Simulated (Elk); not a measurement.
All numbers below come from DFT, PBE, all-electron APW+lo, Dirac cores, scalar-relativistic bands (Elk 11.2.3 with local patches).

Fixed geometries (conventional cell, sites, source; prototypes and MP cells may be hypothetical) and settings:

CdS: Fm-3m, a = 5.51 Å, b = 5.51 Å, c = 5.51 Å, α = 90.00°, β = 90.00°, γ = 90.00°; Cd 4a (0.000 0.000 0.000), S 4b (0.500 0.000 0.000); MP-relaxed cell mp-370; 8×8×8 k mesh, smearing 0.014 eV, no spin
MgS: Fm-3m, a = 5.20 Å, b = 5.20 Å, c = 5.20 Å, α = 90.00°, β = 90.00°, γ = 90.00°; Mg 4a (0.000 0.000 0.000), S 4b (0.500 0.000 0.000); COD 9008672, reported; 8×8×8 k mesh, smearing 0.027 eV, no spin
BaS: Fm-3m, a = 6.45 Å, b = 6.45 Å, c = 6.45 Å, α = 90.00°, β = 90.00°, γ = 90.00°; Ba 4a (0.000 0.000 0.000), S 4b (0.500 0.000 0.000); MP-relaxed cell mp-1500; 8×8×8 k mesh, smearing 0.027 eV, no spin
CaS: Fm-3m, a = 5.70 Å, b = 5.70 Å, c = 5.70 Å, α = 90.00°, β = 90.00°, γ = 90.00°; Ca 4a (0.000 0.000 0.000), S 4b (0.500 0.000 0.000); MP-relaxed cell mp-1672; 8×8×8 k mesh, smearing 0.014 eV, no spin

No spin–orbit coupling, which matters for the heavy atoms here.

Question: Order by the S 2p1/2 Kohn–Sham level below the valence-band top, smallest binding first.
A. CaS (Fm-3m)
B. CdS (Fm-3m)
C. BaS (Fm-3m)
D. MgS (Fm-3m)

Answer: C (148.72 eV), A (149.10 eV), D (149.40 eV), B (150.12 eV).

Run times: 4 timed runs behind this (inputs of 2 atoms) took 32 to 62 s of wall time each, on one thread of Arm Neoverse N1 or Intel Xeon 6975P-C (Granite Rapids), where recorded. Launch command of the longest: `OMP_NUM_THREADS=1 elk`. Some hosts were shared, so the times are rough.
